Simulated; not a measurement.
**CuAgO$_{2}$: settings compared**

Launch command:

```bash
dft run input.yaml --threads 1 --pin off --max-ram 2560MiB --backend cpu --events-out ev --progress --plain --runs-dir out
```

Input:

```yaml
crystal:
  lattice:
    - [5.82140291, 0.0, 0.0]
    - [0.0, 2.7850079, 0.0]
    - [-1.87432759, 0.0, 5.73246963]
  atoms:
    - { symbol: O, position: [0.2969, 0.504, 0.3561] }
    - { symbol: O, position: [0.7031, 0.004, 0.1439] }
    - { symbol: O, position: [0.7031, 0.496, 0.6439] }
    - { symbol: O, position: [0.2969, 0.996, 0.8561] }
    - { symbol: Cu, position: [0.5, 0.0, 0.5] }
    - { symbol: Cu, position: [0.5, 0.5, 0.0] }
    - { symbol: Ag, position: [0.0, 0.0, 0.0] }
    - { symbol: Ag, position: [0.0, 0.5, 0.5] }
kpoints:
  mp_grid: { grid: [3, 6, 3], shift: [0, 0, 0] }
magnetization:
  spin_polarized: true
scf:
  occupations: { method: fermi_dirac, width: 0.0421 }
hamiltonian:
  pseudopotentials: { kind: paw }
  xc: r2scan
basis:
  ecutwfc: 500
output:
  forces: true
  stress: true
  eigenvalues: true
```

Origin of the cell: a database entry, scaled a little.

Output of this run (shortened):

```
Pseudopotentials: kind: paw
Pseudopotential: O, paw, valence charge 6, recommended cutoff 500 eV (meta_gga), O.paw
Pseudopotential: Cu, paw, valence charge 19, recommended cutoff 500 eV (meta_gga), Cu.paw
Pseudopotential: Ag, paw, valence charge 19, recommended cutoff 500 eV (meta_gga), Ag.paw
Functional definition: r2SCAN
  exchange = r2scan_x(k0 = k0, k1 = k1, a1 = a1)
  correlation = r2scan_c
Crystal: 8 atoms, lattice volume = 92.939 Å³
Basis set: ecut = 500 eV, 2341 PW (Γ), exchange–correlation on 180×96×180 points (64 copies of the dense FFT grid, shifted against one another)
Bands: 60, of which v1, the nominal top of the filled ones, is band 50 counted from 1 (49 counted from 0)
Symmetry: 4 space group operations
[… 11 lines left out …]
Initial density: superposition of atomic densities (chi_scale 0.1, normalization cell, long waves kept (reshape's long-wave potential 0.22 eV rms))
Functional: x = r2scan, c = r2scan; τ floored in thin density (d = 2e-4 eV/Å³)
SCF iter   1: F=—  HF=-30739.618254 eV  Δρ=6.44e-2  dr2=1.33e1  dr2_τ=6.52e-2  dr2_m=0.00e0  M=0.000 μB ∫|m|=0.000 μB  defer=4
SCF iter   2: F=—  HF=-30738.496706 eV  Δρ=2.60e-2  dr2=2.18e0  dr2_τ=3.27e-2  dr2_m=0.00e0  M=0.000 μB ∫|m|=0.000 μB  defer=75
SCF iter   3: F=—  HF=-30738.239416 eV  Δρ=2.34e-2  dr2=1.88e0  dr2_τ=1.17e-2  dr2_m=0.00e0  M=0.000 μB ∫|m|=0.000 μB  defer=68
SCF iter   4: F=—  HF=-30735.535041 eV  Δρ=8.38e-2  dr2=2.98e0  dr2_τ=1.29e-1  dr2_m=3.64e0  M=4.024 μB ∫|m|=4.024 μB  defer=68
SCF iter   5: F=—  HF=-30737.539466 eV  Δρ=3.41e-2  dr2=9.15e-1  dr2_τ=3.25e-2  dr2_m=5.77e-1  M=1.795 μB ∫|m|=2.051 μB  defer=88
[… 7 lines left out …]
SCF iter  13: F=—  HF=-30738.146192 eV  Δρ=2.07e-4  dr2=1.10e-4  dr2_τ=9.38e-7  dr2_m=0.00e0  M=0.000 μB ∫|m|=0.000 μB  defer=47
SCF iter  14: F=—  HF=-30738.146277 eV  Δρ=5.11e-4  dr2=6.80e-4  dr2_τ=3.45e-6  dr2_m=0.00e0  M=0.000 μB ∫|m|=0.000 μB  defer=47  recentre
SCF iter  15: F=—  HF=-30738.146172 eV  Δρ=1.10e-4  dr2=3.19e-5  dr2_τ=6.16e-8  dr2_m=0.00e0  M=0.000 μB ∫|m|=0.000 μB  defer=47
SCF iter  16: F=—  HF=-30738.146178 eV  Δρ=7.51e-6  dr2=1.69e-7  dr2_τ=8.84e-9  dr2_m=0.00e0  M=0.000 μB ∫|m|=0.000 μB  defer=47
SCF iter  17: F=-30738.146178 eV  HF=-30738.146178 eV  Δρ=5.78e-6  dr2=8.05e-8  dr2_τ=9.95e-10  dr2_m=0.00e0  M=0.000 μB ∫|m|=0.000 μB
SCF 1 converged in 17 iterations: F = -30738.146178 eV  dr2 = 8.05e-8
SCF converged after 17 iterations
Magnetization: 0.0000 μB (50.0000 up, 50.0000 down)
Absolute magnetization: 0.0000 μB (∫|ρ↑−ρ↓|)
Spin contamination: 0.0000 ħ² per cell (⟨S²⟩ above its minimum at these occupations)
Per-site moments (μB) at R_I (Å): [(0.0, 0.763012), (0.0, 0.763012), (0.0, 0.763012), (0.0, 0.763012), (0.0, 0.763012), (0.0, 0.763012), (0.0, 0.891702), (0.0, 0.891702)]
Free energy (F): -30738.146178 eV
Harris-Foulkes:  -30738.146178 eV  (|F-HF|=1.85e-8)
Internal energy: -30738.140672 eV  (E = F + TS)
E sigma→0 (E₀):  -30738.143425 eV
Entropy (-TS):   -0.005506 eV (-0.688 meV/atom)
Fermi energy:    11.931515 eV
--- Per-component energies (eV) ---
  E_band       = -1576.936442
  E_kinetic    = 2347.243604
  E_local      = -15593.611631  (includes V_loc(G=0)·N_el)
  E_nonlocal   = 1131.130534
  E_hartree    = 6797.086649
  E_xc         = -814.029762
  E_vxc        = -1190.682679  (∫ρ·V_xc dr)
  E_paw        = -11821.601945  (= ΣΔE_a)
  E_vpaw       = -1946.862199  (= ΣTr[D̂ρ^β])
  E_aug_tail   = 0.004363  (compensation charges beyond the density's cutoff)
  E_vtau       = 81.645293  (kinetic-family band-sum trace: ∫τ·v_τ [+ j·A + Jᵃ·Aᵃ] dr)
  E_ewald      = -12782.613883
  E_core_change = -1.748601  (= ΣΔE_core)
  E_smearing   = -0.005506  (= −TS)
[… 6 lines left out …]
  atom   4  O      0.041196     0.129514     0.084834
  atom   5  Cu    -0.000000     0.000000     0.000000
  atom   6  Cu     0.000000     0.000000     0.000000
  atom   7  Ag     0.000000     0.000000     0.000000
  atom   8  Ag     0.000000     0.000000     0.000000
  max |Σ_I F_I| component: 0.0 eV/Å
--- Stress (GPa, compression-positive) ---
        1.601172      -0.000000      -0.352927
       -0.000000       0.839295      -0.000000
       -0.352904      -0.000000       1.336565
  P = ⅓ Tr σ = 1.2590 GPa (12.590 kbar)
```

The same input was run again with these changes:

1. `scf.occupations.method` fermi_dirac → tetrahedron_uncorrected; `scf.occupations.width` 0.0421 → default
2. `hamiltonian.xc` r2scan → revpbe
3. `scf.algorithm` default → density_mixing
4. `scf.algorithm` default → direct_min

```csv
run,end,SCF iterations,P (GPa),max force component (eV/Å),moment (μB),ΔE(σ→0) (meV/atom)
base,converged,17,1.26,0.130,0.00,0
1,converged,19,1.26,0.130,0.00,-0.17
2,converged,17,11.28,0.260,0.00,–
3,converged,17,1.26,0.130,0.00,0.00
4,converged,10,1.26,0.130,0.00,0.00
```

Energies are compared only where functional, datasets, charge and starting cell are the same.

Caveats of the base run: no moments, though an odd count or open d shells may carry them; spin is on but no moment was typed; the k mesh is coarse if the cell is a metal.

Run 2: forces of this functional can be a tenth off on datasets made under PBE.

The base run ran for 27 s on 1 thread of Intel(R) Xeon(R) Platinum 8488C (Sapphire Rapids), on a shared host, peak memory 0.77 GiB, from the program's own first density.
